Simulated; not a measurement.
**EuAl2Si2**

The computed numbers are results of PBE with spin–orbit coupling (two-component spinors) in a plane-wave PAW code at 420 eV, Γ-centred 8×8×4 mesh, 0.05 eV Gaussian smearing. The datasets are the program's generated set soft_2.

```yaml
crystal:
  lattice:
    - [4.19619, 0.00000, 0.00000]
    - [-2.09810, 3.63401, 0.00000]
    - [0.00000, 0.00000, 6.98477]
  atoms:
    - { symbol: Eu, position: [0.00000, 0.00000, 0.00000] }
    - { symbol: Al, position: [0.33333, 0.66667, 0.63445] }
    - { symbol: Al, position: [0.66667, 0.33333, 0.36555] }
    - { symbol: Si, position: [0.33333, 0.66667, 0.26468] }
    - { symbol: Si, position: [0.66667, 0.33333, 0.73532] }
```

The chain of runs began from a measured cell (COD), expanded in volume.

Magnetic state: ferromagnetic, site spin moments Eu 6.26 μB, along [001] (Cartesian), which lowers the symmetry.

The run above is the reference. The same cell was run again with other input settings; several of them aren't fit for production, so the rows show the settings' effect and aren't properties of the material.

```tsv
keys changed	outcome	ΔE (meV/atom)	P (GPa)	gap on the mesh (eV)	cell moment (μB)	largest force component (eV/Å)	SCF iterations	rough core-seconds	new warnings
none (reference)	converged	0.0	0.0	metal	6.76	0.007	–	–	–
scf.lower_state_search: "off"; basis.ecutwfc: 420 → "36.7 Ry"	converged	-0.9	0.0	metal	6.76	0.008	20	110	–
basis.ecutrho_ratio: 4 → 9	converged	0.0	0.0	metal	6.76	0.007	22	100	–
scf.mixing.algorithm: "broyden"; scf.mixing.beta: 0.1	converged	0.0	0.0	metal	6.76	0.007	36	160	–
```

These changes also left energy (to 0.1 meV/atom), pressure, gap, moment and forces as in the reference: accuracy: "low" | scf.lower_state_search: "standard" | scf.mixing.algorithm: "msr1"; scf.mixing.beta: 0.05; accuracy: "high".

ΔE is the energy with the smearing extrapolated to zero. It is left out where the change alters the Hamiltonian or the spin treatment. The varied runs start from atomic densities (corrected by the program's trained start where that serves), with the default search for lower states unless a row changes it, while the reference went on from a saved state, so a magnet may end in another state whatever the setting.

Q: What happens with these changes: kpoints.mp_grid.grid: [8, 8, 4] → [4, 4, 2]; hamiltonian.hubbard: {"sites": [{"species": "Eu", "l": "f", "u_eff": 4.0}], "double_counting": "amf"}; accuracy: "high"?

A: outcome converged, P (GPa) -0.2, gap on the mesh (eV) metal, cell moment (μB) 0.30, largest force component (eV/Å) 0.045, SCF iterations 93, rough core-seconds 150, new warnings filled band counts differ across k points; seeded moment not kept.

Q: What happens with these changes: hamiltonian.hubbard: {"sites": [{"species": "Eu", "l": "f", "u_eff": 2.0}], "double_counting": "fll"}; scf.convergence.dr2_threshold: 1e-06?

A: outcome converged, P (GPa) 0.6, gap on the mesh (eV) metal, cell moment (μB) 6.89, largest force component (eV/Å) 0.036, SCF iterations 18, rough core-seconds 80, new warnings filled band counts differ across k points; force scf threshold loose.

1 further run (cut off, refused for memory, with changed atoms or starts, or in doubt) is left out.

Of the reference: Without a U the 4f levels of Eu lie too near the Fermi level, so their share of the states there, and what hangs on it, is overstated. Site moments are of spin, integrated over Gaussian weights of 0.5 Å, which gives about a tenth less on f atoms than spheres do. No antiparallel order was tried.

Hardware used for the timed runs behind this: 4 threads of Intel Xeon 6975P-C (Granite Rapids). The hosts were shared with other jobs. The program was a development build.
